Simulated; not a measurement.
Energy ranking of P structures

All numbers below come from an electronic-structure code, DFT r2SCAN, scalar-relativistic, plane waves, PAW. All cells share a 500 eV cutoff and Γ-centred k meshes spaced at most 0.3 Å⁻¹ (0.19 for metals, 2π included).

All energies are static (0 K, no zero-point motion). The comparison covers the computed candidates alone. The k mesh leaves about 4 meV/atom of noise in metals. Weakly bound directions are ill-defined at this level, which has no dispersion term (P Cmce, P Pmna, P Pm, P C2/m, P Cmme). No run is spin-polarised.

```csv
#,started from,space group,atoms,V (Å³/atom),ΔE (meV/atom),gap on mesh (eV)
1,black phosphorus type,Cmce (No. 64),4,20.7,0,0.24
2,database cell,Pmna (No. 53),4,132.9,35,1.10
3,database cell,Pm (No. 6),10,68.0,67,1.42
4,database cell,R-3m (No. 166),2,16.1,85,0.00
5,database cell,Imma (No. 74),2,16.0,96,0.00
6,database cell,C2/m (No. 12),8,28.8,130,3.33
7,simple cubic type,Pm-3m (No. 221),1,14.5,145,0.00
8,"lonsdaleite type, changed",P6/mmm (No. 191),2,16.6,330,0.00
9,"samarium (9R) type, changed",R-3m (No. 166),3,15.0,392,0.00
10,"dhcp type, changed",P6_3/mmc (No. 194),4,15.0,394,0.00
11,"iodine type, changed",Cmme (No. 67),2,27.7,451,0.00
12,"hcp type, changed",P6_3/mmc (No. 194),2,15.1,505,0.00
13,beta-tin type,I4_1/amd (No. 141),2,15.0,516,0.00
14,"alpha-boron type, changed",R-3m (No. 166),12,26.8,564,0.00
15,simple hexagonal type,P6/mmm (No. 191),1,14.6,570,0.00
16,"graphite type, changed",P6_3/mmc (No. 194),4,16.7,586,0.00
17,diamond type,Fd-3m (No. 227),2,20.0,659,0.00
18,omega type,P6/mmm (No. 191),3,14.4,893,0.00
19,bcc type,Im-3m (No. 229),1,14.3,906,0.00
20,fcc type,Fm-3m (No. 225),1,14.7,1101,0.00
21,beta-tungsten (A15) type,Pm-3n (No. 223),8,14.9,1128,0.00
```

The lowest structure: Space group Cmce (No. 64), orthorhombic, a = 3.300 Å, b = 11.020 Å, c = 4.555 Å. P has 3 P at 2.21–2.25 Å.

```
P
1.0
     1.64980   -5.50995    0.00000
     1.64980    5.50995    0.00000
     0.00000    0.00000    4.55530
P
4
Direct
  0.09543 0.90457 0.91156
  0.59543 0.40457 0.58844
  0.90457 0.09543 0.08844
  0.40457 0.59543 0.41156
```

The second: Space group Pmna (No. 53), orthorhombic, a = 3.290 Å, b = 34.859 Å, c = 4.636 Å. Around P lie 3 P at 2.21–2.25 Å.

Run times: 32 of the runs behind this (r2SCAN cell relaxation) took 12 s to 11 min of wall time each (median 82 s), on 1 to 4 threads of various AMD EPYC, Arm Neoverse and Intel Xeon processors (where recorded). Some hosts were shared with other jobs. The program was a development build.
